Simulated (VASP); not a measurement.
# BeSe (F-43m) in VASP: further runs, part 2 of 2

VASP 6.6.1. Earlier steps stand in the parts before.

## Step 3: Relaxation of cell and atoms, PBEsol

This run uses another cell than the first one, of 17.25 Å³/atom.

Contents of INCAR:

```
SYSTEM = BeSe
PREC     = Accurate       ! precision mode
ENCUT    = 600            ! plane-wave cutoff, eV
EDIFF    = 1E-7           ! SCF threshold, eV
ISMEAR   = -1             ! smearing method
SIGMA    = 0.01           ! smearing width, eV
LREAL    = .False.        ! projectors in reciprocal space
LASPH    = .True.         ! aspherical terms in the spheres
NELM     = 100            ! most SCF steps
ALGO     = Normal         ! electronic algorithm
ISIF     = 3              ! what is computed and relaxed
LWAVE    = .False.        ! write WAVECAR
LCHARG   = .False.        ! write CHGCAR
GGA      = PS             ! functional
IBRION   = 2              ! ionic algorithm
NSW      = 80             ! ionic steps
EDIFFG   = -0.01          ! ionic threshold
```

Contents of KPOINTS:

```
regular mesh
0
Gamma
  9 9 9
  0 0 0
```

Contents of POSCAR:

```
BeSe
1.0
    0.0000000000      2.5839687000      2.5839687000
    2.5839687000      0.0000000000      2.5839687000
    2.5839687000      2.5839687000      0.0000000000
Be Se
1 1
Direct
    0.0000000000      0.0000000000      0.0000000000
    0.7500000000      0.7500000000      0.7500000000
```

Potentials or basis: VASP PAW PBE potentials, release 64 (Be, Se).

Started as:

```
> cat potpaw_PBE.64/Be/POTCAR potpaw_PBE.64/Se/POTCAR > POTCAR
> mpirun -np 1 vasp_std > vasp.out
```

OUTCAR:

```text
SYSTEM = BeSe
   PREC = Accurate
   ENCUT = 600
   EDIFF = 1E-7
   ISMEAR = -1
   LREAL = .False.
   LASPH = .True.
   NELM = 100
   ISIF = 3
   GGA = PS
   IBRION = 2
   NSW = 80
   EDIFFG = -0.01

 ion  position               nearest neighbor table
   1  0.000  0.000  0.000-   2 2.24   2 2.24   2 2.24   2 2.24
   2  0.750  0.750  0.750-   1 2.24   1 2.24   1 2.24   1 2.24

  LATTYP: Found a face centered cubic cell.
 ALAT       =     5.1679374000

  Lattice vectors:

 A1 = (   0.0000000000,   2.5839687000,   2.5839687000)
 A2 = (   2.5839687000,   0.0000000000,   2.5839687000)
 A3 = (   2.5839687000,   2.5839687000,   0.0000000000)

Analysis of symmetry for initial positions (statically):
=====================================================================
 Subroutine PRICEL returns:
 Original cell was already a primitive cell.

 Routine SETGRP: Setting up the symmetry group for a
 face centered cubic supercell.

 Subroutine GETGRP returns: Found 24 space group operations
 (whereof 24 operations were pure point group operations)
 out of a pool of 48 trial point group operations.

The static configuration has the point symmetry T_d .

Analysis of symmetry for dynamics (positions and initial velocities):
=====================================================================
 Subroutine PRICEL returns:
 Original cell was already a primitive cell.

 Routine SETGRP: Setting up the symmetry group for a
 face centered cubic supercell.

 Subroutine GETGRP returns: Found 24 space group operations
 (whereof 24 operations were pure point group operations)
 out of a pool of 48 trial point group operations.

The dynamic configuration has the point symmetry T_d .

 Subroutine INISYM returns: Found 24 space group operations
 (whereof 24 operations are pure point group operations),
 and found     1 'primitive' translations

----------------------------------------------------------------------------------------

                                     Primitive cell

  volume of cell :      34.5058

  direct lattice vectors                    reciprocal lattice vectors
     0.000000000  2.583968700  2.583968700    -0.193500796  0.193500796  0.193500796
[... 95 lines left out ...]
   TEBEG  =    0.0;   TEEND  =   0.0 temperature during run
   PSTRESS=    0.0 pullay stress
   NELECT =       8.0000    total number of electrons
   NUPDOWN=      -1.0000    fix difference up-down
   EMIN   =  10.00;   EMAX   =-10.00  energy-range for DOS
   EFERMI =   0.00;   METHOD = LEGACY
   ISMEAR =    -1;   SIGMA  =   0.01  broadening in eV -4-tet -1-fermi 0-gaus
   EFERMI_NEDOS =   21; number of points for ismear=-14 and -15
   IALGO  =     38    algorithm
   IMIX   =      4    mixing-type and parameters
     AMIX     =   0.40;   BMIX     =  1.00
     AMIX_MAG =   1.60;   BMIX_MAG =  1.00
  volume/ion in A,a.u.               =      17.25       116.43
  Fermi-wavevector in a.u.,A,eV,Ry     =   1.005713  1.900523 13.761742  1.011459
  Thomas-Fermi vector in A             =   2.138410
   LORBIT       =      0    0 simple, 1 ext, 2 COOP (PROOUT), +10 PAW based schemes
   GGA     = PS    functional components
   LHFCALC =     F    Hartree Fock is set to
   AEXX    =    0.0000 exact exchange contribution
   IVDW    =     0    specifies the selected vdW correction
   LEPSILON=     F    determine dielectric tensor
   LRPA    =     F    only Hartree local field effects (RPA)
 conjugate gradient relaxation of ions
 non-spin polarized calculation
  energy-cutoff  :      600.00
  volume of cell :       34.51
 maximum number of plane-waves:      1167
 NGX is ok and might be reduce to    30
   NGX = 15   NGY = 15   NGZ = 15

--------------------------------------- Ionic step        1  -------------------------------------------

 number of electron       8.0000001 magnetization

 Free energy of the ion-electron system (eV)
  ---------------------------------------------------
  ext. energy  EPLUGINS =         0.00000000
  ---------------------------------------------------
  free energy    TOTEN  =        -9.44695730 eV

  energy without entropy =       -9.44695730  energy(sigma->0) =       -9.44695730

 E-fermi :   3.3629     XC(G=0):  -9.5322

 val. band max:        3.1527346459   @ k =   0.0000   0.0000   0.0000
 cond. band min:       5.7342446054   @ k =   0.4444   0.4444   0.0000
 fundamental gap:      2.5815099595
 Fermi energy:         3.3629370910

 k-point     1 :       0.0000    0.0000    0.0000
  band No.  band energies     occupation
      1     -10.5880      2.00000
      2       3.1527      2.00000
      3       3.1527      2.00000
      4       3.1527      2.00000
      5       7.2761      0.00000
      6       8.1315      0.00000
      7       8.1315      0.00000
      8       8.1315      0.00000
[... 324 lines left out ...]
--------------------------------------- Ionic step        3  -------------------------------------------

 number of electron       8.0000000 magnetization

 Free energy of the ion-electron system (eV)
  ---------------------------------------------------
  ext. energy  EPLUGINS =         0.00000000
  ---------------------------------------------------
  free energy    TOTEN  =        -9.44997571 eV

  energy without entropy =       -9.44997571  energy(sigma->0) =       -9.44997571

 E-fermi :   3.5669     XC(G=0):  -9.6087

 val. band max:        3.3329981821   @ k =   0.0000   0.0000   0.0000
 cond. band min:       5.8749280146   @ k =   0.4444   0.4444   0.0000
 fundamental gap:      2.5419298325
 Fermi energy:         3.5668546638

 k-point     1 :       0.0000    0.0000    0.0000
  band No.  band energies     occupation
      1     -10.5311      2.00000
      2       3.3330      2.00000
      3       3.3330      2.00000
      4       3.3330      2.00000
      5       7.5947      0.00000
      6       8.3083      0.00000
      7       8.3083      0.00000
      8       8.3083      0.00000
[... 282 lines left out ...]
  FREE ENERGIE OF THE ION-ELECTRON SYSTEM (eV)
  ---------------------------------------------------
  free  energy   TOTEN  =        -9.4499757050 eV

  energy  without entropy=       -9.4499757050  energy(sigma->0) =       -9.44997571

 reached required accuracy - stopping structural energy minimisation
```

OSZICAR:

```text
N       E                     dE             d eps       ncg     rms          rms(c)
DAV:   1     0.222331098902E+02    0.22233E+02   -0.39056E+03   560   0.922E+02
DAV:   2    -0.883063295669E+01   -0.31064E+02   -0.30294E+02   832   0.120E+02
DAV:   3    -0.957572024590E+01   -0.74509E+00   -0.74509E+00   624   0.242E+01
[... 21 lines left out ...]
DAV:   2    -0.945002476460E+01    0.28968E-03   -0.68327E-04   568   0.146E-01    0.351E-02
DAV:   3    -0.944997882598E+01    0.45939E-04   -0.21994E-04   696   0.820E-02    0.190E-02
DAV:   4    -0.944997647552E+01    0.23505E-05   -0.40377E-06   592   0.146E-02    0.101E-02
DAV:   5    -0.944997568234E+01    0.79318E-06   -0.13677E-06   680   0.777E-03    0.358E-03
DAV:   6    -0.944997570502E+01   -0.22672E-07   -0.17711E-08   288   0.121E-03
   3 F= -.94499757E+01 E0= -.94499757E+01  d E =-.301840E-02
```

CONTCAR:

```text
BeSe
   1.00000000000000
     0.0000000000000000    2.5675780907723520    2.5675780907723520
     2.5675780907723520    0.0000000000000000    2.5675780907723520
     2.5675780907723520    2.5675780907723520   -0.0000000000000000
  Be              Se
     1     1
Direct
     0.0000000000000000    0.0000000000000000    0.0000000000000000
     0.7500000000000000    0.7500000000000000    0.7500000000000000

  0.00000000E+00  0.00000000E+00  0.00000000E+00
  0.00000000E+00  0.00000000E+00  0.00000000E+00
```

Run time: 51 s. Hardware: 1 thread of Intel Xeon 8259CL, shared host; peak memory 0.18 GiB.

Results:

- Free energy: -9.4500 eV
- Relaxed volume: 16.93 Å³/atom
- Relaxed cell: a = 3.631 Å, b = 3.631 Å, c = 3.631 Å, α = 60.00°, β = 60.00°, γ = 60.00°
- Space group after relaxing (to 0.1 Å): F-43m (No. 216)
- Energy gained by relaxing: 1.5 meV/atom
- Ionic steps: 3
- Pressure after relaxing: 0.0 GPa
- Band gap on the k mesh: 2.54 eV (least direct gap 4.26 eV)

Step by step:
```tsv
step	energy change (eV)	largest force (eV/Å)	pressure (GPa)	volume (Å³)
1	0.0000	0.0000	-1.46	34.51
2	-0.0029	0.0000	0.30	33.73
3	-0.0030	0.0000	0.00	33.85
```

Final structure:
```
CELL_PARAMETERS angstrom
0.00000 2.56758 2.56758
2.56758 0.00000 2.56758
2.56758 2.56758 0.00000
ATOMIC_POSITIONS crystal
Be 0.00000 0.00000 0.00000
Se 0.75000 0.75000 0.75000
```

Levels at points of the mesh, in eV from the valence-band top:
| k point | band 2 | band 3 | band 4 | band 5 | band 6 | band 7 |
| --- | --- | --- | --- | --- | --- | --- |
| (0.00, 0.00, 0.00) | 0.00 | 0.00 | 0.00 | 4.26 | 4.98 | 4.98 |

Caveat: the PAW data sets were made with another functional, which shifts forces and pressure a little; an odd mesh through Γ misses points on the zone boundary, where band edges can lie.
